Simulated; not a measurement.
YN under changes of volume

One of the cells (14.500 Å³/atom); the others are scaled copies at fixed shape and fractional positions:

```
Y N
1.0
     0.00000    2.43850    2.43850
     2.43850    0.00000    2.43850
     2.43850    2.43850    0.00000
Y N
1 1
Direct
  0.00000 0.00000 0.00000
  0.50000 0.50000 0.50000
```

```yaml
Program: an electronic-structure code
Functional: r2SCAN
Potentials_or_basis: all-electron LAPW, scalar-relativistic
Cutoff: 246 eV (chosen from the basis error)
Basis_error_allowed: 0.001 eV/atom
k_mesh: 9 × 9 × 9
Occupations: fermi-dirac, width 0.05 eV
Spin: no spin polarisation
```

| volume (Å³/atom) | energy over the lowest point (meV/atom) | pressure (GPa) | gap on the mesh (eV) |
| --- | --- | --- | --- |
| 13.630 | ? | ? | ? |
| 13.920 | 21.64 | 9.9 | 0.55 |
| 14.210 | 7.51 | 5.8 | 0.59 |
| 14.500 | 0.53 | 2.0 | 0.62 |
| 14.790 | 0.00 | -1.4 | 0.65 |
| 15.080 | 5.27 | -4.4 | 0.68 |
| 15.370 | 15.81 | -7.2 | 0.71 |

Task: What does the run at 13.630 Å³/atom give?

Result: Energy over the lowest point 43.67 meV/atom; pressure 14.5 GPa; gap on the mesh 0.51 eV.

Worked out: A Birch-Murnaghan fit of order 3 (a polynomial in V^(-2/3)) to the other rows has its minimum at 14.67 Å³/atom with B0 = V·E''(V) = 170 GPa and B' = 4.2. It gives 43.69 meV/atom at 13.630 Å³/atom, against the run's 43.67, and -dE/dV = 14.5 GPa, against 14.5. A straight line through the other rows of the gap, of slope 1.59 eV per unit of ln V, extrapolates to 0.52 eV, against the run's 0.51.

Energies are extrapolated to zero smearing.

Caveats: an odd mesh through Γ misses points on the zone boundary, where band edges often lie. Spin-orbit coupling on Y is left out.

Time and hardware: 7 timed runs behind this (r2SCAN single point; inputs of 2 atoms) took 8.9 to 9.9 s of wall time each (median 9.4 s), on one thread of AMD EPYC 7R43 (Zen 3). Launch command: `dft run input.yaml --threads 1 --pin off --max-ram 3072MiB --backend cpu --events-out ev --progress --plain --runs-dir out`. The hosts were shared, and the program was a development build.
